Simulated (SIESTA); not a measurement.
MoPt under changes of volume

One of the cells (15.917 Å³/atom); the others are scaled copies at fixed shape and fractional positions:

```
Pt Mo
1.0
     2.84016    0.00000    0.00000
    -1.42008    2.45965    0.00000
     0.00000    0.00000    4.55707
Pt Mo
1 1
Direct
  0.33333 0.66667 0.50000
  0.66667 0.33333 0.00000
```

The cell comes from a database or a generator and needn't be the stable form of this composition.

| Item | Value |
| --- | --- |
| Program | SIESTA 5.4.2 |
| Functional | PBEsol |
| Potentials or basis | PseudoDojo 0.4 standard (PBEsol files) |
| Basis | DZP (energy shift 0.003 Ry; two zetas on semicore shells) |
| Grid cutoff | 800 Ry |
| Energy shift | 0.003 Ry |
| k mesh | 11 × 11 × 6 |
| Occupations | fermi-dirac, width 0.05 eV |
| Spin | no spin polarisation |

| volume (Å³/atom) | energy over the lowest point (meV/atom) | pressure (GPa) |
| --- | --- | --- |
| 14.669 | 13.08 | 10.4 |
| 14.981 | ? | ? |
| 15.293 | 0.00 | -3.0 |
| 15.917 | 33.15 | -13.5 |
| 16.230 | 63.71 | -17.8 |
| 16.542 | 102.17 | -21.5 |

Problem. What does the run at 14.981 Å³/atom give?

Solution. Energy over the lowest point 0.04 meV/atom; pressure 3.3 GPa.

Worked out: A Birch-Murnaghan fit of order 3 (a polynomial in V^(-2/3)) to the other rows has its minimum at 15.14 Å³/atom with B0 = V·E''(V) = 305 GPa and B' = 5.1 at fixed shape and positions, which overstates the stiffness. It gives 0.02 meV/atom at 14.981 Å³/atom, against the run's 0.04, and -dE/dV = 3.2 GPa, against 3.3.

Energies are extrapolated to zero smearing.

Caveats: short orbitals over semicore shells can move pressures by several GPa; the basis of atomic orbitals isn't converged, which shifts pressures, moduli and gaps.

Cost: 6 timed runs behind this (PBEsol single point; inputs of 2 atoms) took 2.1 to 2.5 min of wall time each (median 2.3 min), on one thread of Intel Xeon Platinum 8259CL (Skylake/Cascade Lake). Launch command of the longest: `siesta MoPt.fdf > MoPt.out 2>&1`. The hosts were shared, so the times are rough.
